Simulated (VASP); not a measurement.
InP:

```xyz
4
Lattice="4.1681 0.0000 0.0000 -2.0841 3.6097 0.0000 0.0000 0.0000 6.8400" Properties=species:S:1:pos:R:3 pbc="T T T"
In    0.0000    2.4065    0.0013
In    2.0841    1.2032    3.4213
P     0.0000    2.4065    2.5637
P     2.0841    1.2032    5.9837
```

Measurements of this composition are mostly on another form, of space group No. 216.

Base run:

```yaml
Program: VASP 6.6.1
Functional: TB-mBJ
Potentials_or_basis: VASP PAW PBE potentials, release 64 (In_d, P)
Cutoff: 520 eV
k_mesh: 8 × 8 × 4
Occupations: gaussian, width 0.02 eV
Spin: no spin polarisation
```

Its results: band gap on the k mesh 1.61 eV, direct.

Q: The run is repeated on the same cell with these changes: functional from TB-mBJ to PBEsol; further incar settings from ALGO = Normal; EDIFF = 1e-07 to ALGO = Fast; EDIFF = 1e-07. What comes out?

A: Band gap on the k mesh 0.56 eV, direct.

Caveats: spin-orbit coupling is left out, which moves the levels of the heavy elements.

Wall time of the runs with 4 atoms in the input: PBEsol band structure, 1.7 min; TB-mBJ band structure, 3.1 min. They ran on one MPI rank of Intel Xeon 6975P-C (Granite Rapids). Launch command: `mpirun -np 1 vasp_std > vasp.out`. This isn't a like-for-like benchmark. The hosts were shared, so the times are rough.
